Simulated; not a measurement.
# BaTiO3 (P1): settings compared, part 2 of 2

The steps go on from the part before.

## Step 3: Single point, PBE

input.yaml reads:

```yaml
crystal:
  lattice:
    - [3.72889799, -0.42192545, 0.02236748]
    - [-0.28447333, 3.27547427, 3.11008119]
    - [0.31642704, -2.75370717, 2.58991837]
  atoms:
    - { symbol: Ba, position: [0.00363726, 0.99726942, 0.99850154] }
    - { symbol: Ti, position: [0.50024523, 0.51160785, 0.51018213] }
    - { symbol: O, position: [0.99835421, 0.49281682, 0.49503598] }
    - { symbol: O, position: [0.4999067, 0.50153978, 0.99453815] }
    - { symbol: O, position: [0.4978566, 0.99298613, 0.49796219] }
hamiltonian:
  xc: pbe
  pseudopotentials: { kind: paw }
kpoints:
  mp_grid: { grid: [7, 6, 7] }
scf:
  occupations: { method: fermi_dirac, width: 0.05 }
basis:
  ecutwfc: "600 eV"
output:
  forces: true
  stress: true
  eigenvalues: true
  write_density: true
  write_potential: true
  elf: true
  volumetric_format: npy
```

Potentials or basis: built-in PAW.

Started as:

```console
> dft run input.yaml --threads 2 --pin off --max-ram 5632MiB --backend cpu --events-out ev --progress --plain --runs-dir out
```

Standard output:

```text
Warning: RAYON_NUM_THREADS=2 ignored (pool sized by the plan → 2); use --threads N
Engine: dft, aarch64-unknown-linux-gnu
Pseudopotentials: kind: paw
Pseudopotential: Ba, paw, valence charge 10, recommended cutoff 420 eV (normal), Ba.paw
Pseudopotential: Ti, paw, valence charge 12, recommended cutoff 420 eV (normal), Ti.paw
Pseudopotential: O, paw, valence charge 6, recommended cutoff 420 eV (normal), O.paw
Functional definition: PBE
  parameter kappa = 0.804
  parameter beta = 0.06672455060314922
  exchange = pbe_x(kappa = kappa, mu = beta*pi^2/3)
  correlation = pbe_c(beta = beta)
Crystal: 5 atoms, lattice volume = 62.837 Å³
Basis set: ecut = 600 eV, 2103 PW (Γ), exchange–correlation on 60×80×64 points (8 copies of the dense FFT grid, shifted against one another)
Bands: 25, of which v1, the nominal top of the filled ones, is band 20 counted from 1 (19 counted from 0)
Symmetry: 1 space group operations
Space group: P1 (ITA 1), of the structure as read, at distance tolerance 4.0e-5 Å
k-points: 148 of 294 (time reversal used)
Non-local potential: Ba, projectors of the file, l = 0: 3, l = 1: 2, l = 2: 2, l = 3: 2
Non-local potential: Ti, projectors of the file, l = 0: 3, l = 1: 2, l = 2: 3, l = 3: 1
Non-local potential: O, projectors of the file, l = 0: 2, l = 1: 2, l = 2: 1
PAW form: soft (Blöchl's): semilocal exchange-correlation on the pseudo side does not see the compensation charge
PAW one-centre angular grid: Ba, 194 points (default); XC on 64 Gauss nodes
PAW one-centre angular grid: Ti, 590 points (default); XC on 64 Gauss nodes
PAW one-centre angular grid: O, 110 points (default); XC on 64 Gauss nodes
Initial density: superposition of atomic densities (neutral atoms: chi_scale 0, normalization atom), corrected by the library's trained network
Initial wavefunctions: pseudopotential atomic-orbital guess
Functional: x = pbe(κ = 0.804, μ = 0.2195149727645171), c = pbe(β = 0.06672455060314922)
SCF iter   1: F=—  HF=-10157.519861 eV  |F-HF|=—  |Δ(HF+E_count)|=         —  Δρ=4.92e-3  dr2=1.32e-2  ethr=1.77e-3  ⟨swp⟩=6.2  Hψ=18605  notcnv=0
preconditioner: auto → Resta (q_TF=auto, 2.530 Å⁻¹)  ε∞=6.0  [insulator: Δε(μ)=0.697 eV  Ē_g=11.910 eV  σ=0.050 eV  W_gap=1.00  n_scr=18 (ndim 8)  ℏωp=26.5 eV  f_vac=0.000  D(μ)=0.00/eV (n_scr^D=0)  ε∞_Penn≈6.0]
SCF iter   2: F=—  HF=-10157.518390 eV  |F-HF|=—  |Δ(HF+E_count)|=   1.47e-3  Δρ=2.40e-3  dr2=3.72e-3  ethr=3.29e-5  ⟨swp⟩=2.0  Hψ=5479  notcnv=0  defer=14
SCF iter   3: F=—  HF=-10157.517878 eV  |F-HF|=—  |Δ(HF+E_count)|=   5.11e-4  Δρ=4.28e-4  dr2=1.36e-4  ethr=9.30e-6  ⟨swp⟩=2.5  Hψ=6314  notcnv=0  defer=14
SCF iter   4: F=—  HF=-10157.517859 eV  |F-HF|=—  |Δ(HF+E_count)|=   1.92e-5  Δρ=1.22e-4  dr2=1.48e-5  ethr=3.41e-7  ⟨swp⟩=2.7  Hψ=6168  notcnv=0  defer=14
SCF iter   5: F=—  HF=-10157.517922 eV  |F-HF|=—  |Δ(HF+E_count)|=   6.28e-5  Δρ=3.24e-5  dr2=1.07e-6  ethr=3.70e-8  ⟨swp⟩=2.4  Hψ=5687  notcnv=0  defer=15
SCF iter   6: F=-10157.517922 eV  HF=-10157.517922 eV  |F-HF|=5.99e-9  |Δ(HF+E_count)|=   1.49e-8  Δρ=9.49e-6  dr2=6.16e-8  ethr=2.50e-10  ⟨swp⟩=9.0  Hψ=26805  notcnv=0
SCF 1 converged in 6 iterations: F = -10157.517922 eV  dr2 = 6.16e-8
SCF converged after 6 iterations
Free energy (F): -10157.517922 eV
Harris-Foulkes:  -10157.517922 eV  (|F-HF|=5.99e-9)
Internal energy: -10157.517888 eV  (E = F + TS)
E sigma→0 (E₀):  -10157.517905 eV
Entropy (-TS):   -0.000034 eV (-0.007 meV/atom)
Fermi energy:    11.857606 eV
--- Per-component energies (eV) ---
  E_band       = -126.210439
  E_kinetic    = 977.713459
  E_local      = -2119.001891  (includes V_loc(G=0)·N_el)
  E_nonlocal   = 205.608374
  E_hartree    = 834.206695
  E_xc         = -492.985642
  E_vxc        = -548.207423  (∫ρ·V_xc dr)
  E_paw        = -6746.008227  (= ΣΔE_a)
  E_vpaw       = -310.740692  (= ΣTr[D̂ρ^β])
  E_aug_tail   = 0.001854  (compensation charges beyond the density's cutoff)
  E_ewald      = -2817.052509
  E_smearing   = -0.000034  (= −TS)
  E_closure    = 0.000000  (closes the sum)
  Σ components = -10157.517922   (vs F -10157.517922, Δ=0.00e0)
--- Forces (eV/Å), atoms counted from 1 ---
  atom   1  Ba    -0.04070383     0.07181664     0.31682858
  atom   2  Ti    -0.16366003     0.50772249     0.27282069
  atom   3  O      0.11096753     0.00892601    -0.17947670
  atom   4  O     -0.10127191    -0.06078874     0.04352422
  atom   5  O      0.19467589    -0.52762688    -0.45369576
  max |Σ_I F_I| component: 4.95e-5 eV/Å
--- Stress (GPa, compression-positive) ---
       29.581486      25.967002      -7.018132
       25.967003       6.167593     -16.104357
       -7.018131     -16.104357      16.291013
  P = ⅓ Tr σ = 17.3467 GPa (173.467 kbar)
--- Band table (eV; the first three rows and the last of 148) ---
  k-point 0: bands = ["-45.7765", "-22.1070", "-22.0688", "-21.9944", "-13.9578", "-6.7125", "-5.8131", "-5.0206", "0.3947", "0.6396", "1.3435", "7.6540", "8.3784", "8.7570", "9.2515", "9.4062", "9.7537", "10.5608", "10.8165", "11.4077", "12.1118", "12.5060", "12.7268", "13.8651", "15.3060"]
  k-point 1: bands = ["-45.7761", "-22.1097", "-22.0818", "-21.9965", "-13.9179", "-6.6340", "-5.7829", "-5.1558", "0.4478", "0.8808", "1.3042", "7.5565", "8.0908", "8.5669", "9.0289", "9.1199", "9.5417", "10.3005", "10.4542", "11.0101", "12.3556", "12.8521", "13.1646", "13.9569", "15.7603"]
  k-point 2: bands = ["-45.7753", "-22.1346", "-22.0946", "-21.9983", "-13.8252", "-6.5478", "-5.6479", "-5.3915", "0.5607", "1.2130", "1.4539", "6.8875", "7.6812", "8.2207", "8.6959", "8.7356", "9.1819", "9.4648", "9.9238", "10.5566", "12.5862", "13.6988", "14.0005", "14.1282", "16.7775"]
  k-point 147: bands = ["-45.7739", "-22.1768", "-22.0814", "-22.0300", "-13.7027", "-6.3599", "-5.6926", "-5.3114", "0.7696", "0.9186", "1.8372", "6.0768", "7.2787", "7.7163", "7.8272", "8.1403", "8.9719", "9.2226", "9.6767", "9.9841", "13.1812", "14.4488", "14.7594", "14.9674", "17.7331"]
```

rho_z.tsv:

```text
# z_ang	rho[e/angstrom^3]
# format = dft-planar-average/11
# lattice	3.728897990	-0.421925450	0.022367480
# lattice	-0.284473330	3.275474270	3.110081190
# lattice	0.316427040	-2.753707170	2.589918370
# sites	5
# site	56	0.045819305	0.515414823	5.687707702
# site	22	1.881260065	0.059799966	2.923661247
# site	8	3.739210535	-0.170206363	2.837133768
# site	8	2.036125160	-1.306809549	4.146783713
# site	8	1.731547106	1.671200096	4.389084706
0.000000	7.110175e-1
0.118547	6.857271e-1
0.237094	6.286586e-1
0.355641	5.507960e-1
0.474189	4.674913e-1
0.592736	3.911641e-1
[... 24 lines left out ...]
3.556414	6.551417e-1
3.674961	7.004119e-1
```

v_z.tsv:

```text
# z_ang	v_es[eV]	v_tot[eV]
# format = dft-planar-average/11
# xc	pbe
# density_cutoff_ev	2400
# datasets	Ba=:simpson_from_first_knot:soft	Ti=:simpson_from_first_knot:soft	O=:simpson_from_first_knot:soft
# lattice	3.728897990	-0.421925450	0.022367480
# lattice	-0.284473330	3.275474270	3.110081190
# lattice	0.316427040	-2.753707170	2.589918370
# sites	5
# site	56	0.045819305	0.515414823	5.687707702
# site	22	1.881260065	0.059799966	2.923661247
# site	8	3.739210535	-0.170206363	2.837133768
# site	8	2.036125160	-1.306809549	4.146783713
# site	8	1.731547106	1.671200096	4.389084706
0.000000	1.935825e0	-1.037398e1
0.118547	2.282532e0	-9.913133e0
0.237094	3.119240e0	-8.790758e0
0.355641	4.328290e0	-7.154680e0
0.474189	5.787415e0	-5.167666e0
0.592736	7.376272e0	-3.030010e0
[... 24 lines left out ...]
3.556414	2.843023e0	-9.174387e0
3.674961	2.134243e0	-1.011618e1
```

Run time: 20 s. Hardware: 2 threads of Arm Neoverse V2, shared host; peak memory 0.55 GiB.

Results:

```
Free energy            : -10157.5179 eV
Pressure               : 17.3 GPa
Largest force          : 0.723 eV/Å
Band gap on the k mesh : 0.61 eV, indirect (least direct gap 0.70 eV)
```

Forces in eV/Å, atoms in the order of the input:
```
Ba  -0.041  0.072  0.317
Ti  -0.164  0.508  0.273
O    0.111  0.009 -0.179
O   -0.101 -0.061  0.044
O    0.195 -0.528 -0.454
```

Levels at points of the mesh, in eV from the valence-band top:
```tsv
k point	band 17	band 18	band 19	band 20	band 21	band 22	band 23	band 24
(0.00, 0.00, 0.00)	-1.75	-0.94	-0.68	-0.09	0.61	1.01	1.23	2.36
(0.00, -0.50, 0.00)	-2.13	-2.02	-0.68	-0.41	1.26	1.72	1.96	3.99
```

Caveat: odd divisions of the mesh miss points on the zone boundary, where band edges often lie, so the gap on the mesh can be too wide; so large a pressure means that the cell lies far from this level's equilibrium, or that cutoff or potentials fall short; spin-orbit coupling is left out, which moves the levels of the heavy elements.

## Step 4: Relaxation of cell and atoms, PBE+U

input.yaml, as its differences from that of step 3:

```diff
@@ -14,2 +14,3 @@
   pseudopotentials: { kind: paw }
+  hubbard: { sites: [{ species: Ti, l: d, u_eff: 5.0 }] }
 kpoints:
@@ -18,4 +19,2 @@
   occupations: { method: fermi_dirac, width: 0.05 }
-basis:
-  ecutwfc: "600 eV"
 output:
@@ -24,5 +23,5 @@
   eigenvalues: true
-  write_density: true
-  write_potential: true
-  elf: true
-  volumetric_format: npy
+relax:
+  f_tol: 0.01
+  max_steps: 40
+  cell: { stress_tol: 0.05 }
```

Potentials or basis: built-in PAW.

Started as:

```console
> dft run input.yaml --threads 2 --pin off --max-ram 5632MiB --backend cpu --events-out ev --progress --plain --runs-dir out
```

Standard output:

```text
Warning: RAYON_NUM_THREADS=2 ignored (pool sized by the plan → 2); use --threads N
Ba: projections on atomic orbitals take those of the free atom [Kr 4d10] 5s2 5p6 6s2, of charge +0.00 (hamiltonian.pseudopotentials.projection_atoms); the dataset's partial waves leave at most 9.7e-6 of an orbital's norm unspanned inside its sphere
Ti: projections on atomic orbitals take those of the free atom [Ne] 3s2 3p6 3d2 4s2, of charge +0.00 (hamiltonian.pseudopotentials.projection_atoms); the dataset's partial waves leave at most 4.1e-7 of an orbital's norm unspanned inside its sphere
O: projections on atomic orbitals take those of the free atom [He] 2s2 2p4, of charge +0.00 (hamiltonian.pseudopotentials.projection_atoms); the dataset's partial waves leave at most 1.9e-8 of an orbital's norm unspanned inside its sphere
[... 8 set-up lines as earlier in the session ...]
[... 266 lines left out ...]
  k-point 147: bands = ["-47.8862", "-24.0794", "-24.0632", "-24.0495", "-14.6324", "-6.7246", "-5.9595", "-5.9443", "0.0362", "0.1568", "0.3347", "6.0815", "7.0530", "7.2231", "7.3831", "7.8837", "8.3994", "9.0670", "9.1408", "9.2105", "13.1299", "13.8101", "13.8918", "14.6913", "15.9280"]
Occupation matrices written to <dir>
--- Relaxed structure (13 steps of the walk, 13 accepted, 3 SCFs on fresh bases) ---
  F+E_penalty+E_count = -10155.29695480 eV   max|allowed force component| = 1.778e-3 eV/Å   (the final SCF, on the basis selected at the relaxed cell)
  cell:  # Å, volume = 66.3327 Å³
    - [4.0393345354146915, -0.00482538584957583, -0.0012566640492800533]
    - [-0.005147779941478005, 2.8767351008094217, 2.8687450498763125]
    - [0.004583257739570502, -2.861251030683893, 2.8551532698314195]
  atoms:
    - { symbol: Ba, position: [-0.004973530985356331, 1.006493562576581, 0.9939124577798741] }
    - { symbol: Ti, position: [0.4875173496439989, 0.5164686262083007, 0.48603814943622464] }
    - { symbol: O, position: [1.0095471096897206, 0.49373591250416754, 0.5037013489083307] }
    - { symbol: O, position: [0.5041760334045529, 0.4938197342432175, 1.0094047719653383] }
    - { symbol: O, position: [0.5037330382470842, 0.9857021644677332, 0.5031632619102322] }
```

Run time: 4.1 min. Hardware: 2 threads of Arm Neoverse V2, shared host; peak memory 0.66 GiB.

What came out:

* Free energy: -10155.2970 eV
* Relaxed volume: 13.27 Å³/atom
* Relaxed cell: a = 4.039 Å, b = 4.063 Å, c = 4.042 Å, α = 90.14°, β = 89.90°, γ = 90.13°
* Space group after relaxing (to 0.05 Å): R3m (No. 160)
* Energy gained by relaxing: 429.2 meV/atom
* Ionic steps: 16
* Pressure after relaxing: 0.0 GPa
* Band gap on the k mesh: 2.68 eV, indirect (least direct gap 2.97 eV)

Step by step:
| step | energy change (eV) | largest force (eV/Å) | volume (Å³) |
| --- | --- | --- | --- |
| 1 | 0.0000 | 0.6130 | 62.84 |
| 2 | -0.9554 | 0.6132 | 65.38 |
| 3 | -1.6571 | 0.6051 | 65.87 |
| 4 | -1.9806 | 0.2609 | 65.23 |
| 5 | -1.9827 | 0.6259 | 66.64 |
| 6 | -1.9995 | 0.0266 | 66.04 |
| 7 | -2.0008 | 0.0054 | 65.77 |
| 8 | -2.0008 | 0.0005 | 65.78 |
| 9 | -2.1235 | 0.0055 | 65.78 |
| 10 | -2.1417 | 0.0066 | 66.24 |
| 11 | -2.1419 | 0.0037 | 66.38 |
| 12 | -2.1421 | 0.0013 | 66.35 |
| 13 | -2.1452 | 0.0015 | 66.35 |
| 14 | -2.1455 | 0.0508 | 66.26 |
| 15 | -2.1457 | 0.0018 | 66.33 |
| 16 | -2.1458 | 0.0018 | 66.33 |

Final structure:
```
Ba Ti O
1.0
     4.03933   -0.00483   -0.00126
    -0.00515    2.87674    2.86875
     0.00458   -2.86125    2.85515
Ba Ti O
1 1 3
Direct
  0.99503 0.00649 0.99391
  0.48752 0.51647 0.48604
  0.00955 0.49374 0.50370
  0.50418 0.49382 0.00940
  0.50373 0.98570 0.50316
```

Levels at points of the mesh, in eV from the valence-band top:
```
            k point  band 18  band 19  band 20  band 21  band 22  band 23
 (0.00, 0.00, 0.00)    -0.33    -0.30    -0.29     2.68     2.72     2.78
(0.00, -0.50, 0.00)    -1.50    -0.78    -0.75     2.78     3.82     3.88
```

Eigenvalues of the final occupation matrices:
```csv
site,spin,trace,eigenvalues
site 1,1,1.07,0.17 0.17 0.17 0.28 0.28
```

Caveat: the electronic state changed during the relaxation; odd divisions of the mesh miss points on the zone boundary, where band edges often lie, so the gap on the mesh can be too wide; the plane-wave basis is chosen anew once the cell has moved, so the energies of steps on either side of that aren't comparable; the pressure holds a Pulay correction of +0.5 GPa for the finite cutoff; spin-orbit coupling is left out, which moves the levels of the heavy elements. A k mesh can miss the band edges.

## Step 5: Summary

| task | level | U | cell | cutoff (eV) | hubbard projectors | double counting | gap on the mesh (eV) | pressure (GPa) | relaxed volume (Å³/atom) |
| --- | --- | --- | --- | --- | --- | --- | --- | --- | --- |
| relaxation of cell and atoms | LDA | - | relaxed | 420 | - | - | 2.19 | 0.0 | 12.28 |
| single point | PBE | - | as given | 600 | - | - | 0.61 | 17.3 | - |
| relaxation of cell and atoms | PBE+U | Ti d U = 5 eV | relaxed | 420 | ortho-atomic (the default) | fll (the default) | 2.68 | 0.0 | 13.27 |

Alike in all rows: potentials or basis built-in PAW; no spin polarisation; k mesh 7 × 6 × 7; smearing fermi-dirac 0.05 eV.

Caveats: odd divisions of the mesh miss points on the zone boundary, where band edges often lie, so the gap on the mesh can be too wide; spin-orbit coupling is left out, which moves the levels of the heavy elements; the plane-wave basis is chosen anew once the cell has moved, so the energies of steps on either side of that aren't comparable (some runs); the PAW data sets come from PBE, with cores solved anew for the run's functional, which leaves a small shift of forces and pressure (some runs); so large a pressure means that the cell lies far from this level's equilibrium, or that cutoff or potentials fall short (some runs); the electronic state changed during the relaxation (some runs).

Total energies depend on the potentials used, so only differences within one code and one set of settings carry meaning.
